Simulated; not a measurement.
Wanted: the native input for a run.

| Item | Value |
| --- | --- |
| Task | phonons |
| Functional | RPBE |
| Potentials or basis | all-electron LAPW, scalar-relativistic |
| Cutoff | 203 eV (chosen from the basis error) |
| Basis error allowed | 0.001 eV/atom |
| k mesh | 6 × 6 × 6 |
| Occupations | gaussian, width 0.01 eV |
| Spin | no spin polarisation |

Crystal: YS.

```xyz
2
Lattice="0.0000 2.7437 2.7437 2.7437 0.0000 2.7437 2.7437 2.7437 0.0000" Properties=species:S:1:pos:R:3 pbc="T T T"
Y     2.7437    2.7437    2.7437
S     0.0000    0.0000    0.0000
```

These files were run (other wordings do the same):

input.yaml

```yaml
crystal:
  lattice:
    - [0.0, 2.74365, 2.74365]
    - [2.74365, 0.0, 2.74365]
    - [2.74365, 2.74365, 0.0]
  atoms:
    - { symbol: "Y", position: [0.5, 0.5, 0.5] }
    - { symbol: S, position: [0.0, 0.0, 0.0] }
kpoints:
  mp_grid: { grid: [6, 6, 6] }
scf:
  occupations: { method: gaussian, width: 0.01 }
hamiltonian:
  xc: rpbe
  pseudopotentials: { kind: all_electron, lapw: { basis_error: 0.001 } }
output: {}
phonons:
  method: fd
  supercell: [1, 1, 1]
```

Potentials or basis: all-electron LAPW, scalar-relativistic.

Run with:

```bash
$ dft run input.yaml --threads 1 --pin off --max-ram 3072MiB --backend cpu --events-out ev --progress --plain --runs-dir out
```

Results of the run:

| Quantity | Value |
| --- | --- |
| Band gap on the k mesh | none (metal or under the smearing width) |
| Highest phonon frequency at Γ | 298 cm⁻¹ |

Caveat: the k mesh is thin for a metal, which can move the energy by tens of meV per atom; a metal's response needs a denser mesh.

Run time: 42 s on 1 thread of Arm Neoverse V1 (shared host), peak memory 0.28 GiB.
